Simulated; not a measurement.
**TaRu: convergence with ecutrho ratio**

The system is TaRu.

```
Ta Ru
1.0
     1.65412   -2.34161    0.00000
     1.65412    2.34161    0.00000
     0.00000    0.00000    4.16242
Ta Ru
1 1
Direct
  0.50828 0.50940 0.49595
  0.01043 0.97788 0.98616
```

The cell comes from a database or a generator and needn't be the stable form of this composition.

The cell isn't the ideal one: atoms moved at random, drawn with an rms of 0.05 Å.

| Item | Value |
| --- | --- |
| Program | unnamed code |
| Task | convergence study |
| Functional | r2SCAN |
| Potentials or basis | built-in PAW earlier set |
| Cutoff | 990 eV |
| Density cutoff | 3960 eV |
| k mesh | 7 × 7 × 5 |
| Occupations | fermi-dirac, width 0.05 eV |
| Spin | no spin polarisation |

These are the settings of the first run; the series varies ecutrho ratio, with any setting tied to it.

Hardware: 2 threads of Arm Neoverse V1 (shared host).

| ecutrho ratio | energy less the tightest run, at zero smearing (meV/atom) | SCF cycles | CPU time (s) | peak memory (GiB) |
| --- | --- | --- | --- | --- |
| 4 | 0.00 | 11 | 83 | 0.62 |
| 5 | 0.00 | 11 | 85 | 0.69 |
| 6 | 0.00 | 11 | 89 | 0.79 |
| 8 | 0.00 | 11 | 95 | 1 |
| 10 | 0.00 | 11 | 100 | 1.2 |
| 12 | 0.00 | 11 | 110 | 1.4 |

Against the tightest run, the energy stays within 1 meV/atom from 4 on. The tightest run that finished is the yardstick and may itself not be fully converged.

 The run has no spin-orbit coupling, so splittings on Ta are missing.
